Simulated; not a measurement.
ScAg₄: checking dH/dP = V

Theory: DFT PBEsol, scalar-relativistic, plane waves, PAW. Settings: 420 eV cutoff, 10×10×10 k-mesh, Gaussian smearing of 0.10 eV, no spin polarisation.

The relaxed crystal:

```
CELL_PARAMETERS angstrom
-3.26157 3.26157 2.01876
3.26157 -3.26157 2.01876
3.26157 3.26157 -2.01876
ATOMIC_POSITIONS crystal
Sc 0.00000 0.00000 0.00000
Ag 0.59955 0.19928 0.79883
Ag 0.80072 0.59955 0.40026
Ag 0.40045 0.80072 0.20117
Ag 0.19928 0.40045 0.59974
```

Cell and atoms were relaxed at each target pressure within the start's symmetry (I4/m), at zero temperature; other phases can be more stable under pressure. H = E + PV with P the target; E is the free energy at the smearing used, whose derivative the pressure is, per atom and counted from zero pressure. The mesh named is that at zero pressure; some other pressures ran on another.

```csv
P (GPa),V (Å³/atom),E − E0 (meV),H − H0 (meV)
0,17.180,0.0,0.0
3,16.759,3.8,317.6
8,16.173,23.6,831.2
15,15.518,70.0,1522.9
30,14.485,211.6,2923.9
60,13.157,574.4,5501.7
```

Task: Thermodynamics gives dH/dP = V along a relaxed path. Integrate V over P by the trapezoid rule and compare with the computed enthalpies.

Result: With 1 eV/Å³ = 160.22 GPa, each step adds the mean volume times ΔP / 160.22:
| P (GPa) | ∫V dP (meV) | H − H0 (meV) | difference (meV) |
| --- | --- | --- | --- |
| 3 | 317.7 | 317.6 | 0.1 |
| 8 | 831.6 | 831.2 | 0.4 |
| 15 | 1523.9 | 1522.9 | 1.0 |
| 30 | 2928.4 | 2923.9 | 4.5 |
| 60 | 5516.4 | 5501.7 | 14.7 |

V(P) curves upward, so the trapezoid rule runs high; integrating a smooth curve through the same points (P as a polynomial of degree 4 in ln V) puts that excess at about 14.4 meV at 60 GPa, against the 14.7 meV found.

Task: At 60 GPa, how much of the enthalpy change is stored energy and how much is the PV term?

Result: E rises by 574 meV/atom and PV is 60 × 13.157 / 160.22 = 4927 meV/atom, so PV makes 90 % of ΔH. So between rival structures at high pressure a small difference in volume can outweigh the difference in energy: 1 % of this volume is worth 49.3 meV/atom at this pressure.

Task: What bulk modulus do the lowest pressures give?

Result: From the pressures that the runs reached, -2.97 GPa (17.674 Å³) and 2.99 GPa (16.759 Å³), B = −ΔP/Δln V = 5.96 / 0.0531 = 112 GPa, a mean over that range.

Cost: 7 of the runs behind this (inputs of 5 atoms) took 83 s to 4.3 min of wall time each (median 2.4 min), on one thread of Arm Neoverse V1. Among them: PBEsol cell relaxation, 3.3 min. Launch command: `dft run input.yaml --threads 1 --pin off --max-ram 2560MiB --backend cpu --events-out ev --progress --plain --runs-dir out`. The hosts were shared, so the times are rough. The program was a development build.
